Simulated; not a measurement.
**Point defect: As on a Se site in ZnSe**

Computed with an electronic-structure code, DFT PBE, scalar-relativistic, plane waves, PAW. Run with 420 eV cutoff, 2×2×2 k-mesh, shifted by half a step, Gaussian smearing of 0.01 eV, collinear spin in charge 0 alone.

Host crystal, relaxed:

```xyz
2
Lattice="0.0000 2.8659 2.8659 2.8659 0.0000 2.8659 2.8659 2.8659 0.0000" Properties=species:S:1:pos:R:3 pbc="T T T"
Zn    0.0000    0.0000    0.0000
Se    4.2988    4.2988    4.2988
```

Supercell of 32 atoms, rows in host cell vectors: 1 -3 1; 1 1 1; -3 1 1. Atoms relax at the host's cell, keeping the symmetry that the supercell leaves at the site. The cell is small, so energies carry finite-size errors of tenths of an eV. The host's Kohn–Sham gap is 1.15 eV. Atoms are taken from and returned to the elements' standard states. Charged cells are corrected for image charges with the computed static dielectric tensor (mean 10.8) and aligned with the host's potential at far atoms (alignment terms reach 0.14 eV; the program doubts the alignment in some charges, where it is up to 0.14 eV). No band-filling term is added, and the Fermi level counts from the host's valence band top.

Defect: As on a Se site at (0.750, 0.750, 0.750) of the host cell.

Task: What is the formation energy of the neutral defect?

Result: 2.16 eV.

Task: Does the neutral defect carry a moment, and how do its surroundings relax?

Result: It changes the cell's moment by 0.50 μB (a fraction, from partly filled bands). The nearest neighbours before are 4 Zn at 2.48 Å; after relaxation the atoms near the site are 4 Zn at 2.43 Å; the largest move is 0.05 Å.

Task: Charges +1, 0, -1 were computed. Which is stable where in the gap?

Result: Among the charges computed the stable one is 0 at the valence band top, changing to -1 at 0.18 eV. In charge +1 the extra carrier would gain by moving to a band edge of the host, so it isn't bound in the gap. In charge +1, 0 the cell has partly filled bands: a level of the defect may be part filled, the carrier may sit in the host's bands, or levels may cross between the k points, so transitions that involve it are doubtful. Levels between neighbouring charges: (+1/0) -0.24 eV, (0/-1) 0.18 eV.

Time and hardware: 7 of the runs behind this (inputs of 2 to 32 atoms) took 9.8 s to 2.8 min of wall time each (median 16 s), on 1 to 4 threads of Arm Neoverse V1 or Intel Xeon Platinum 8488C (Sapphire Rapids), where recorded. Among them: PBE single point, 12 s on 4 threads; PBE relaxation (3 runs), 82 s to 2.8 min each on 4 threads. Launch command of the longest: `dft run input.yaml --threads 4 --pin off --max-ram 10240MiB --backend cpu --events-out ev --progress --plain --runs-dir out`. This isn't a like-for-like benchmark. Some machines were shared, so the times are rough. The program was a development build.
